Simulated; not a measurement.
**Al2O3 with arsenic replacing O, one structure, two calculations**

Cell: a supercell of Al2O3 (space group Pbcn) built from a computed structure from the Materials Project (it need not be an observed phase), with the ions relaxed around the defect (PBE).

Space group C2 (No. 5); a = 9.9708, b = 9.6939, c = 8.6673 Å, β = 125.11°.

| site | Wyckoff | site symmetry | x | y | z |
| --- | --- | --- | --- | --- | --- |
| Al1 | 4c | 1 | 0.4219 | 0.2489 | 0.6206 |
| Al2 | 4c | 1 | 0.9071 | 0.2527 | 0.6085 |
| Al5 | 4c | 1 | 0.2587 | 0.2344 | 0.8319 |
| Al6 | 4c | 1 | 0.8000 | 0.2578 | 0.8872 |
| Al9 | 4c | 1 | 0.3382 | 0.4942 | 0.4027 |
| Al10 | 4c | 1 | 0.8348 | 0.5093 | 0.3808 |
| Al13 | 4c | 1 | 0.4348 | 0.5047 | 0.1083 |
| Al14 | 4c | 1 | 0.9489 | 0.5010 | 0.1134 |
| O17 | 4c | 1 | 0.2487 | 0.3203 | 0.3484 |
| O18 | 4c | 1 | 0.7621 | 0.3257 | 0.3701 |
| O21 | 4c | 1 | 0.4104 | 0.6811 | 0.1628 |
| O22 | 4c | 1 | 0.3955 | 0.1686 | 0.1653 |
| O25 | 4c | 1 | 0.5045 | 0.4297 | 0.6489 |
| O26 | 4c | 1 | 0.0094 | 0.4273 | 0.6601 |
| O29 | 4c | 1 | 0.8394 | 0.5644 | 0.8279 |
| O30 | 4c | 1 | 0.8461 | 0.0815 | 0.8459 |
| As | 2a | 2 | 0.5000 | 0.3268 | 0.0000 |
| O34 | 2a | 2 | 0.0000 | 0.3501 | 0.0000 |
| O35 | 2b | 2 | 0.5000 | 0.6532 | 0.5000 |
| O36 | 2b | 2 | 0.5000 | 0.1514 | 0.5000 |
| O37 | 4c | 1 | 0.7586 | 0.4076 | 0.9904 |
| O39 | 4c | 1 | 0.7503 | 0.6000 | 0.4974 |

One atom of each set is listed; the run and its k-mesh use a cell of 40 atoms with edges of 6.95, 8.67, 8.59 Å.

First run. Computed with an electronic-structure code: DFT, PBE, plane waves and PAW, scalar-relativistic, 420 eV cutoff, Γ-centred 3×3×3 k-points, Fermi–Dirac smearing 0.01 eV, cell charge -1.

```
site  V_zz (10²¹ V/m²)     η
 Al2             -0.98  0.63
 Al5             -4.99  0.00
Al13             -4.05  0.44
 O17             -3.49  0.09
 O18             -3.93  0.61
 O22             -7.82  0.16
 O25             -2.77  0.75
 O29             -5.89  0.97
  As              4.23  0.60
 O34              2.47  0.58
 O35             -1.95  0.39
 O36             -3.88  0.36
 O37              3.96  0.58
 O39             -3.35  0.20
```

Second run. The same atoms and settings, except that the functional is r2SCAN and the cutoff is 500 eV.

**Question.** Given the first result, estimate the second.

**Answer.** 

```
site   V_zz     η  change of V_zz
 Al2  -0.95  0.64           +0.03
 Al5  -5.09  0.02           -0.10
Al13  -4.11  0.43           -0.06
 O17  -3.56  0.08           -0.07
 O18  -4.11  0.59           -0.18
 O22  -8.16  0.16           -0.34
 O25  -2.84  0.74           -0.07
 O29  -6.10  0.96           -0.21
  As   4.03  0.65           -0.20
 O34   2.55  0.55           +0.08
 O35  -2.04  0.34           -0.09
 O36  -3.99  0.37           -0.11
 O37   4.12  0.57           +0.16
 O39  -3.44  0.22           -0.09
```

The largest change of V_zz is on O22, from -7.82 to -8.16. In per cent, |V_zz| changes by -3 to +2 on Al, +2 to +5 on O, -5 on As (all sites that start above 0.5). The table leaves out 8 of the 22 sites, with |V_zz| up to 3.59; their tensors move by 0.11 at most along any direction. The statements above cover all sites.

The defect repeats with the cell of 40 atoms, so it feels its images: sites between two images don't show the values beside a lone defect, and zeros or small values of η there can come from the images' arrangement. Al and O carry a gradient in the pure host already, so the values there aren't the defect's effect alone. The relaxation keeps the site symmetry 2 of the start, so the impurity can move only along its axis; a start off the site could end lower. A uniform background compensates the cell's charge.
For the first run: The cell keeps the host's lattice, where the PBE pressure is 14 GPa (in a charged cell this depends on the convention for the mean potential).
For the second run: With these PAW files V_zz is typically within 2 to 3 % of all-electron values, but misses above 10 % occur on Al. The cell keeps the host's lattice, where the r2SCAN pressure is 7 GPa (in a charged cell this depends on the convention for the mean potential).

Cost: of two timed runs behind this (inputs of 40 atoms), the shorter needed 3.5 min of wall time and the longer 6.7 min, on one thread of Arm Neoverse V1. Launch command: `dft run input.yaml --threads 1 --pin off --max-ram 3072MiB --backend cpu --events-out ev --progress --plain --runs-dir out`. The machines were shared, so the times are rough. The program was a development build.
